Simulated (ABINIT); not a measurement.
# Sr3SnO (Pm-3m) in ABINIT: further runs

One crystal, Sr3SnO, is run at these levels: HCTH407, LDA-VWN, RPBE; tasks: band structure.

Program: ABINIT 10.8.3 (patched build). These are calculated values, not measurements. Logs are shortened: lines on timing, memory, paths and dates and some standing lists are left out, and cuts for length are marked. The log counts tension as positive stress, the text compression.

## 1. The crystal as given

The structure is cubic, space group Pm-3m (No. 221). The conventional cell has a = 5.120 Å, b = 5.120 Å, c = 5.120 Å, α = 90.00°, β = 90.00°, γ = 90.00°. Around Sn (site symmetry m-3m) lie 12 Sr at 3.62 Å. Around Sr (site symmetry 4/mmm) lie 2 O at 2.56 Å. O (site symmetry m-3m) has 6 Sr at 2.56 Å as nearest neighbours.

## 2. Band structure, HCTH407

Contents of run.abi:

```
# Datasets: ground state, then fixed potential
ndtset 2

# Pseudopotentials
pp_dirpath "./"
pseudos "Sn.GGA_PBE-JTH_sp.xml, Sr.GGA_PBE-JTH.xml, O.GGA_PBE-JTH.xml"

# Structure
acell 3*1.0 Angstrom
rprim
     5.1200000000     0.0000000000     0.0000000000
     0.0000000000     5.1200000000     0.0000000000
     0.0000000000     0.0000000000     5.1200000000
ntypat 3
znucl 50 38 8
natom 5
typat 1 2 2 2 3
xred
     0.0000000000     0.0000000000     0.0000000000
     0.5000000000     0.5000000000     0.0000000000
     0.5000000000     0.0000000000     0.5000000000
     0.0000000000     0.5000000000     0.5000000000
     0.5000000000     0.5000000000     0.5000000000

# Plane-wave basis
ecut 625.861884 eV
pawecutdg 45.0

# Exchange and correlation
ixc 27

# Bands and occupations
occopt 3
tsmear 0.05 eV

# SCF cycle
nstep 100

# Output
iomode 3
prtwf 0
prteig 0
prtebands 0
prtvol 2
prtden1 1

# Dataset 1
kptopt1 1
ngkpt1 5 5 5
nshiftk1 1
shiftk1 0.0 0.0 0.0
nband1 24
tolvrs1 1.0e-9

# Dataset 2: bands along G-X-M-G-R-X
iscf2 -2
getden2 1
nband2 28
nbdbuf2 2
tolwfr2 1.0e-12
kptopt2 -5
ndivsm2 6
prteig2 1
prtvol2 -3
kptbounds2
     0.0000000000     0.0000000000     0.0000000000
     0.0000000000     0.5000000000     0.0000000000
     0.5000000000     0.5000000000     0.0000000000
     0.0000000000     0.0000000000     0.0000000000
     0.5000000000     0.5000000000     0.5000000000
     0.0000000000     0.5000000000     0.0000000000
```

Potentials or basis: JTH PAW PBE v2.0 sp.

Command:

```bash
> abinit run.abi > log 2>&1
```

run.abo:

```text
.Version 10.8.3 of ABINIT
 DATASET    1 : space group Pm -3 m (#221); Bravais cP (primitive cubic)
================================================================================
 Values of the parameters that define the memory need for DATASET  1.
     intxc =       0    ionmov =       0      iscf =       7    lmnmax =      18
     lnmax =       6     mgfft =      45  mpssoang =       3    mqgrid =    3001
     natom =       5  nloc_mem =       2    nspden =       1   nspinor =       1
    nsppol =       1      nsym =      48    n1xccc =       1    ntypat =       3
    occopt =       3   xclevel =       2
       mpw =        4797          nfft =       91125          nkpt =          10
 PAW method is used; the additional fine FFT grid is defined by:
   mgfftf=        60    nfftf =    216000
================================================================================
================================================================================

 DATASET    2 : space group Pm -3 m (#221); Bravais cP (primitive cubic)
================================================================================
 Values of the parameters that define the memory need for DATASET  2.
     intxc =       0    ionmov =       0      iscf =      -2    lmnmax =      18
     lnmax =       6     mgfft =      45  mpssoang =       3    mqgrid =    3001
     natom =       5  nloc_mem =       2    nspden =       1   nspinor =       1
    nsppol =       1      nsym =      48    n1xccc =       1    ntypat =       3
    occopt =       3   xclevel =       2
       mpw =        4801          nfft =       91125          nkpt =          39
 PAW method is used; the additional fine FFT grid is defined by:
   mgfftf=        60    nfftf =    216000
================================================================================
================================================================================

--------------------------------------------------------------------------------
------------- Echo of variables that govern the present computation ------------
--------------------------------------------------------------------------------
 -outvars: echo values of preprocessed input variables --------
            acell      1.8897261259E+00  1.8897261259E+00  1.8897261259E+00 Bohr
              amu      1.18710000E+02  8.76200000E+01  1.59994000E+01
             ecut      2.30000000E+01 Hartree
           getden1          0
           getden2          1
             iscf1          7
             iscf2         -2
              ixc          27
           jdtset        1    2
           kptopt1          1
           kptopt2         -5
         kptrlatt        5    0    0      0    5    0      0    0    5
          kptrlen1     4.83769888E+01
          kptrlen2     3.00000000E+01
            natom           5
            nband1         24
            nband2         28
           nbdbuf1          0
           nbdbuf2          2
           ndtset           2
           ndivsm1          0
           ndivsm2          6
            ngfft          45      45      45
          ngfftdg          60      60      60
             nkpt1         10
             nkpt2         39
            nstep         100
             nsym          48
           ntypat           3
           occopt           3
        pawecutdg      4.50000000E+01 Hartree
         pawxcdev           0
        prtebands           0
           prteig1          0
           prteig2          1
           prtvol1          2
           prtvol2         -3
            prtwf           0
            rprim      5.1200000000E+00  0.0000000000E+00  0.0000000000E+00
                       0.0000000000E+00  5.1200000000E+00  0.0000000000E+00
                       0.0000000000E+00  0.0000000000E+00  5.1200000000E+00
           shiftk1     0.00000000E+00  0.00000000E+00  0.00000000E+00
           shiftk2     5.00000000E-01  5.00000000E-01  5.00000000E-01
          spgroup         221
           tolvrs1     1.00000000E-09
           tolvrs2     0.00000000E+00
           tolwfr1     0.00000000E+00
[... 803 lines left out ...]
  1.6925E-01  1.7311E-01  2.4711E-01  2.5108E-01  2.9183E-01  2.9276E-01
  3.0194E-01  3.1553E-01  3.2589E-01  3.3825E-01
 Non-SCF case, kpt   39 (  0.00000  0.50000  0.00000), residuals and eigenvalues=
  9.13E-13  3.99E-13  4.51E-13  5.92E-13  1.81E-13  5.04E-13  5.73E-13  2.89E-13
  2.21E-13  1.77E-13  1.98E-13  2.86E-13  3.96E-13  8.86E-13  2.83E-13  2.17E-13
  5.68E-13  8.87E-13  9.81E-13  4.57E-13  6.12E-13  8.62E-13  9.99E-13  7.85E-13
  5.09E-13  8.35E-13  4.51E-09  2.10E-11
 -1.1382E+00 -1.1367E+00 -1.1353E+00 -5.1469E-01 -4.8264E-01 -4.8264E-01
 -4.7782E-01 -4.7478E-01 -4.7478E-01 -4.7319E-01 -4.6734E-01 -4.6734E-01
 -4.3454E-01 -4.3908E-02  3.3251E-02  6.5215E-02  6.5215E-02  9.9608E-02
  1.7391E-01  1.7391E-01  2.4449E-01  2.4894E-01  2.8668E-01  2.9304E-01
  3.0469E-01  3.2473E-01  3.2473E-01  3.3590E-01

--- !ResultsGS
iteration_state: {dtset: 2, }
comment   : Summary of ground state results
lattice_vectors:
- [  9.6753978,   0.0000000,   0.0000000, ]
- [  0.0000000,   9.6753978,   0.0000000, ]
- [  0.0000000,   0.0000000,   9.6753978, ]
lattice_lengths: [   9.67540,    9.67540,    9.67540, ]
lattice_angles: [ 90.000,  90.000,  90.000, ] # degrees, (23, 13, 12)
lattice_volume:   9.0574613E+02
convergence: {deltae:  0.000E+00, res2:  0.000E+00, residm:  9.999E-13, diffor:  0.000E+00, }
etotal    :  -1.13450507E+02
entropy   :   0.00000000E+00
fermie    :   2.04868367E-01
cartesian_stress_tensor: null
pressure_GPa: null
xred      :
- [  0.0000E+00,   0.0000E+00,   0.0000E+00, Sn]
- [  5.0000E-01,   5.0000E-01,   0.0000E+00, Sr]
- [  5.0000E-01,   0.0000E+00,   5.0000E-01, Sr]
- [  0.0000E+00,   5.0000E-01,   5.0000E-01, Sr]
- [  5.0000E-01,   5.0000E-01,   5.0000E-01,  O]
cartesian_forces: null
force_length_stats: {min: null, max: null, mean: null, }
...

 Integrated electronic density in atomic spheres:
 ------------------------------------------------
 Atom  Sphere_radius  Integrated_density
    1        2.70162          2.59297606
    2        2.20670          7.37713717
    3        2.20670          7.37713717
    4        2.20670          7.37713717
    5        1.41465          4.53647625

================================================================================

 ----iterations are completed or convergence reached----

 Mean square residual over all n,k,spin=   51.616E-14; max=  99.993E-14
 reduced coordinates (array xred) for    5 atoms
       0.000000000000      0.000000000000      0.000000000000
       0.500000000000      0.500000000000      0.000000000000
       0.500000000000      0.000000000000      0.500000000000
       0.000000000000      0.500000000000      0.500000000000
       0.500000000000      0.500000000000      0.500000000000

 cartesian coordinates (angstrom) at end:
    1      0.00000000000000     0.00000000000000     0.00000000000000
    2      2.56000000000000     2.56000000000000     0.00000000000000
    3      2.56000000000000     0.00000000000000     2.56000000000000
    4      0.00000000000000     2.56000000000000     2.56000000000000
    5      2.56000000000000     2.56000000000000     2.56000000000000
 length scales=  1.889726125908  1.889726125908  1.889726125908 bohr
              =  1.000000000000  1.000000000000  1.000000000000 angstroms
 Eigenvalues (hartree) for nkpt=  39  k points:
 kpt#   1, nband= 28, wtk=  1.00000, kpt=  0.0000  0.0000  0.0000 (reduced coord)
  -1.13960   -1.13534   -1.13534   -0.48673   -0.48673   -0.48673   -0.48236   -0.47265
  -0.47265   -0.47265   -0.46516   -0.46516   -0.46516   -0.06325    0.06943    0.06943
   0.06943    0.19869    0.19869    0.20674    0.20674    0.20674    0.22971    0.22971
   0.22971    0.25850    0.34917    0.34919
 kpt#   2, nband= 28, wtk=  1.00000, kpt=  0.0000  0.0833  0.0000 (reduced coord)
  -1.13953   -1.13541   -1.13534   -0.49204   -0.48652   -0.48652   -0.47957   -0.47272
  -0.47272   -0.47268   -0.46532   -0.46532   -0.46218   -0.06216    0.06670    0.06913
   0.06913    0.18048    0.20080    0.20135    0.20135    0.21734    0.23063    0.23702
   0.23702    0.26961    0.34627    0.35261
 kpt#   3, nband= 28, wtk=  1.00000, kpt=  0.0000  0.1667  0.0000 (reduced coord)
  -1.13934   -1.13559   -1.13534   -0.49930   -0.48592   -0.48592   -0.47806   -0.47294
  -0.47294   -0.47278   -0.46574   -0.46574   -0.45516   -0.05906    0.05952    0.06833
   0.06833    0.15649    0.19253    0.19253    0.20696    0.22748    0.23331    0.25158
   0.25158    0.29279    0.33821    0.35806
 kpt#   4, nband= 28, wtk=  1.00000, kpt=  0.0000  0.2500  0.0000 (reduced coord)
  -1.13905   -1.13587   -1.13534   -0.50571   -0.48500   -0.48500   -0.47770   -0.47335
[... 164 lines left out ...]
  -1.13796   -1.13671   -1.13553   -0.52135   -0.48015   -0.48005   -0.47995   -0.47776
  -0.47229   -0.47052   -0.46769   -0.46698   -0.43082   -0.04196    0.03116    0.05694
   0.05852    0.10829    0.15927    0.17114    0.25447    0.25685    0.29231    0.29244
   0.30031    0.30721    0.32922    0.34294
 kpt#  38, nband= 28, wtk=  1.00000, kpt=  0.0625  0.5000  0.0625 (reduced coord)
  -1.13812   -1.13672   -1.13538   -0.51661   -0.48199   -0.48171   -0.47860   -0.47599
  -0.47390   -0.47206   -0.46750   -0.46725   -0.43357   -0.04336    0.03270    0.06288
   0.06346    0.10199    0.16925    0.17311    0.24711    0.25108    0.29183    0.29276
   0.30194    0.31553    0.32589    0.33825
 kpt#  39, nband= 28, wtk=  1.00000, kpt=  0.0000  0.5000  0.0000 (reduced coord)
  -1.13818   -1.13672   -1.13533   -0.51469   -0.48264   -0.48264   -0.47782   -0.47478
  -0.47478   -0.47319   -0.46734   -0.46734   -0.43454   -0.04391    0.03325    0.06521
   0.06521    0.09961    0.17391    0.17391    0.24449    0.24894    0.28668    0.29304
   0.30469    0.32473    0.32473    0.33590

== END DATASET(S) ==============================================================
================================================================================

 -outvars: echo values of variables after computation  --------
            acell      1.8897261259E+00  1.8897261259E+00  1.8897261259E+00 Bohr
           etotal1    -1.1345050670E+02
            fcart1    -0.0000000000E+00 -0.0000000000E+00 -0.0000000000E+00
                      -0.0000000000E+00 -0.0000000000E+00 -0.0000000000E+00
                      -0.0000000000E+00 -0.0000000000E+00 -0.0000000000E+00
                      -0.0000000000E+00 -0.0000000000E+00 -0.0000000000E+00
                      -0.0000000000E+00 -0.0000000000E+00 -0.0000000000E+00
            rprim      5.1200000000E+00  0.0000000000E+00  0.0000000000E+00
                       0.0000000000E+00  5.1200000000E+00  0.0000000000E+00
                       0.0000000000E+00  0.0000000000E+00  5.1200000000E+00
           strten1    -1.0145802362E-04 -1.0145802362E-04 -1.0145802362E-04
                       0.0000000000E+00  0.0000000000E+00  0.0000000000E+00
           xangst      0.0000000000E+00  0.0000000000E+00  0.0000000000E+00
                       2.5600000000E+00  2.5600000000E+00  0.0000000000E+00
                       2.5600000000E+00  0.0000000000E+00  2.5600000000E+00
                       0.0000000000E+00  2.5600000000E+00  2.5600000000E+00
                       2.5600000000E+00  2.5600000000E+00  2.5600000000E+00
             xred      0.0000000000E+00  0.0000000000E+00  0.0000000000E+00
                       5.0000000000E-01  5.0000000000E-01  0.0000000000E+00
                       5.0000000000E-01  0.0000000000E+00  5.0000000000E-01
                       0.0000000000E+00  5.0000000000E-01  5.0000000000E-01
                       5.0000000000E-01  5.0000000000E-01  5.0000000000E-01
 Calculation completed.
```

It took 3.7 min on 1 thread of Arm Neoverse V1, shared host; peak memory 0.21 GiB.

What came out:

| Property | Result |
| --- | --- |
| Free energy | -3087.1456 eV |
| Pressure | 3.0 GPa |
| Band gap on the k mesh | none (metal or under the smearing width) |
| Valence electrons inside the program's atomic spheres | Sn 2.59; Sr 7.38; O 4.54 |

Levels at the corners of the path, in eV from the Fermi level:
```tsv
point	band 17	band 18	band 19	band 20	band 21	band 22	band 23	band 24
Γ	-3.69	-0.17	-0.17	0.05	0.05	0.05	0.68	0.68
X	-3.80	-2.86	-0.84	-0.84	1.08	1.20	2.23	2.40
M	-3.92	-2.00	-2.00	-1.14	1.73	2.23	2.23	2.31
Γ	-3.69	-0.17	-0.17	0.05	0.05	0.05	0.68	0.68
R	-5.00	-1.11	-1.11	-1.11	0.92	0.92	0.92	2.78
X	-3.80	-2.86	-0.84	-0.84	1.08	1.20	2.23	2.40
```

Caveat: the PAW data sets were made with another functional, which shifts forces and pressure a little; spin-orbit coupling is left out, which moves the levels of the heavy elements; this set keeps more shells in the core, which shifts pressures and gaps.

## 3. Band structure, LDA-VWN

Contents of run.abi:

```
ndtset 2

pp_dirpath "./"
pseudos "Sn.LDA_PW-JTH_sp.xml, Sr.LDA_PW-JTH.xml, O.LDA_PW-JTH.xml"

acell 9.6753977581 9.6753977581 9.6753977581
rprim
     1.0000000000     0.0000000000     0.0000000000
     0.0000000000     1.0000000000     0.0000000000
     0.0000000000     0.0000000000     1.0000000000
ntypat 3
znucl 50 38 8
natom 5
typat 1 2 2 2 3
xred
     0.0000000000     0.0000000000     0.0000000000
     0.5000000000     0.5000000000     0.0000000000
     0.5000000000     0.0000000000     0.5000000000
     0.0000000000     0.5000000000     0.5000000000
     0.5000000000     0.5000000000     0.5000000000

ecut 23.0
pawecutdg 45.0

ixc -1007

occopt 3
tsmear 0.05 eV

nstep 100

iomode 3
prtwf 0
prteig 0
prtebands 0
prtden1 1
prtvha1 1
prtvclmb1 1
prtpot1 1

kptopt1 1
ngkpt1 5 5 5
nshiftk1 1
shiftk1 0.0 0.0 0.0
nband1 24
tolvrs1 1.0e-9

iscf2 -2
getden2 1
nband2 28
nbdbuf2 2
tolwfr2 1.0e-12
kptopt2 -5
ndivsm2 8
prteig2 1
prtvol2 -3
kptbounds2
     0.0000000000     0.0000000000     0.0000000000
     0.0000000000     0.5000000000     0.0000000000
     0.5000000000     0.5000000000     0.0000000000
     0.0000000000     0.0000000000     0.0000000000
     0.5000000000     0.5000000000     0.5000000000
     0.0000000000     0.5000000000     0.0000000000
```

Potentials or basis: JTH PAW LDA v2.0 sp.

Command:

```bash
> abinit run.abi > log 2>&1
```

Run time: 3.7 min. Hardware: 1 thread of Arm Neoverse V1, shared host; peak memory 0.22 GiB.

The run converged. Its results:

```
Free energy                                           : -3089.9640 eV
Pressure                                              : -2.8 GPa
Band gap on the k mesh                                : none (metal or under the smearing width)
Valence electrons inside the program's atomic spheres : Sn 2.54; Sr 7.32; O 4.47
```

Levels at the corners of the path, in eV from the Fermi level:
| point | band 16 | band 17 | band 18 | band 19 | band 20 | band 21 | band 22 | band 23 | band 24 | band 25 |
| --- | --- | --- | --- | --- | --- | --- | --- | --- | --- | --- |
| Γ | -3.61 | -3.61 | -0.22 | -0.22 | 0.09 | 0.09 | 0.09 | 0.47 | 0.47 | 0.47 |
| X | -3.74 | -3.74 | -2.94 | -0.86 | -0.86 | 0.96 | 1.09 | 2.15 | 2.34 | 2.72 |
| M | -4.92 | -3.88 | -1.99 | -1.99 | -1.16 | 1.50 | 2.15 | 2.15 | 2.15 | 2.15 |
| Γ | -3.61 | -3.61 | -0.22 | -0.22 | 0.09 | 0.09 | 0.09 | 0.47 | 0.47 | 0.47 |
| R | -5.06 | -5.06 | -1.04 | -1.04 | -1.04 | 0.77 | 0.77 | 0.77 | 2.72 | 2.72 |
| X | -3.74 | -3.74 | -2.94 | -0.86 | -0.86 | 0.96 | 1.09 | 2.15 | 2.34 | 2.72 |

Caveat: spin-orbit coupling is left out, which moves the levels of the heavy elements; this set keeps more shells in the core, which shifts pressures and gaps.

## 4. Band structure, RPBE

Contents of run.abi:

```
# Datasets: ground state, then fixed potential
ndtset 2

# Pseudopotentials
pp_dirpath "./"
pseudos "Sn.GGA_PBE-JTH.xml, Sr.GGA_PBE-JTH.xml, O.GGA_PBE-JTH.xml"

# Structure
acell 3*1.0 Angstrom
rprim
     5.1200000000     0.0000000000     0.0000000000
     0.0000000000     5.1200000000     0.0000000000
     0.0000000000     0.0000000000     5.1200000000
ntypat 3
znucl 50 38 8
natom 5
typat 1 2 2 2 3
xred
     0.0000000000     0.0000000000     0.0000000000
     0.5000000000     0.5000000000     0.0000000000
     0.5000000000     0.0000000000     0.5000000000
     0.0000000000     0.5000000000     0.5000000000
     0.5000000000     0.5000000000     0.5000000000

# Plane-wave basis
ecut 23.0
pawecutdg 45.0

# Exchange and correlation
ixc 15

# Bands and occupations
occopt 3
tsmear 0.05 eV

# SCF cycle
nstep 100

# Output
iomode 3
prtwf 0
prteig 0
prtebands 0
enunit 1
prtden1 1

# Dataset 1
kptopt1 1
ngkpt1 5 5 5
nshiftk1 1
shiftk1 0.0 0.0 0.0
nband1 30
tolvrs1 1.0e-9

# Dataset 2: bands along G-X-M-G-R-X
iscf2 -2
getden2 1
nband2 34
nbdbuf2 2
tolwfr2 1.0e-12
kptopt2 -5
ndivsm2 6
prteig2 1
kptbounds2
     0.0000000000     0.0000000000     0.0000000000
     0.0000000000     0.5000000000     0.0000000000
     0.5000000000     0.5000000000     0.0000000000
     0.0000000000     0.0000000000     0.0000000000
     0.5000000000     0.5000000000     0.5000000000
     0.0000000000     0.5000000000     0.0000000000
```

Potentials or basis: JTH PAW PBE v2.0.

Command:

```bash
> abinit run.abi > log 2>&1
```

Wall time 5.9 min (1 thread of Arm Neoverse V1, shared host); peak memory 0.23 GiB.

Results (log left out):

```yaml
Free_energy: -4869.8071 eV
Pressure: 3.1 GPa
Band_gap_on_the_k_mesh: none (metal or under the smearing width)
Valence_electrons_inside_the_program's_atomic_spheres: Sn 11.97; Sr 7.34; O 4.50
```

Levels at the corners of the path, in eV from the Fermi level:
| point | band 23 | band 24 | band 25 | band 26 | band 27 | band 28 |
| --- | --- | --- | --- | --- | --- | --- |
| Γ | -0.15 | -0.15 | 0.04 | 0.04 | 0.04 | 0.65 |
| X | -2.92 | -0.87 | -0.87 | 1.11 | 1.17 | 2.30 |
| M | -2.02 | -2.02 | -1.18 | 1.67 | 2.28 | 2.28 |
| Γ | -0.15 | -0.15 | 0.04 | 0.04 | 0.04 | 0.65 |
| R | -1.12 | -1.12 | -1.12 | 0.91 | 0.91 | 0.91 |
| X | -2.92 | -0.87 | -0.87 | 1.11 | 1.17 | 2.30 |

Caveat: the PAW data sets were made with another functional, which shifts forces and pressure a little; spin-orbit coupling is left out, which moves the levels of the heavy elements.

## 5. Summary

| level | potentials or basis | gap on the mesh (eV) | pressure (GPa) |
| --- | --- | --- | --- |
| HCTH407 | JTH PAW PBE v2.0 sp | none | 3.0 |
| LDA-VWN | JTH PAW LDA v2.0 sp | none | -2.8 |
| RPBE | JTH PAW PBE v2.0 | none | 3.1 |

Alike in all rows: task band structure; no spin polarisation; cell as given; k mesh 5 × 5 × 5; cutoff (eV) 626; smearing fermi-dirac 0.05 eV.

Caveats: spin-orbit coupling is left out, which moves the levels of the heavy elements; the PAW data sets were made with another functional, which shifts forces and pressure a little (some runs); this set keeps more shells in the core, which shifts pressures and gaps (some runs).

Total energies depend on the potentials used, so only differences within one code and one set of settings carry meaning.
